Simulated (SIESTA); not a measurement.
AgI (Iodargyrite):

```
CELL_PARAMETERS angstrom
4.59000 0.00000 0.00000
-2.29500 3.97506 0.00000
0.00000 0.00000 7.52000
ATOMIC_POSITIONS crystal
I 0.33333 0.66667 0.50000
I 0.66667 0.33333 0.00000
Ag 0.33333 0.66667 0.13000
Ag 0.66667 0.33333 0.63000
```

- Program: SIESTA 5.4.2
- Task: single point
- Functional: PBE
- Potentials or basis: PseudoDojo 0.4 standard (PBE files)
- Basis: DZP (energy shift 0.002 Ry)
- Grid cutoff: 800 Ry
- Energy shift: 0.002 Ry
- k mesh: 7 × 7 × 4
- Occupations: fermi-dirac, width 0.05 eV
- Spin: no spin polarisation

On this cell: pressure 2.7 GPa; largest force 0.105 eV/Å; band gap on the k mesh 1.80 eV, direct.

The same run follows on a disturbed copy (atoms moved at random, drawn with an rms of 0.05 Å):

```xyz
4
Lattice="4.5900 0.0000 0.0000 -2.2950 3.9751 0.0000 0.0000 0.0000 7.5200" Properties=species:S:1:pos:R:3 pbc="T T T"
I     0.0521    2.6694    3.7370
I     2.2944    1.3257    0.0041
Ag   -0.0170    2.6626    0.9647
Ag    2.3049    1.3065    4.7238
```

Task: What changes?

Result: The energy moves by +1.5 meV/atom; pressure 2.7 GPa; largest force 0.245 eV/Å; band gap on the k mesh 1.79 eV, direct.

Forces on the atoms (eV/Å):
```
I   -0.119 -0.119  0.178
I   -0.033  0.048 -0.004
Ag   0.035 -0.038 -0.130
Ag   0.117  0.109 -0.045
```

Stress tensor (GPa, compression positive):
```
 2.25 -0.17  0.22
-0.17  2.80  0.10
 0.22  0.10  3.13
```

Caveats: semicore shells carry a single zeta, which can move pressures by several GPa and volumes by a few percent; spin-orbit coupling is left out, which moves the levels of the heavy elements; the basis of atomic orbitals isn't converged, which shifts pressures, moduli and gaps.

Of two timed runs behind this (PBE single point; inputs of 4 atoms), the shorter took 52 s of wall time and the longer 57 s, on one thread of Arm Neoverse V1. Launch command: `siesta < AgI.fdf > AgI.out 2>&1`. The hosts were shared with other jobs.
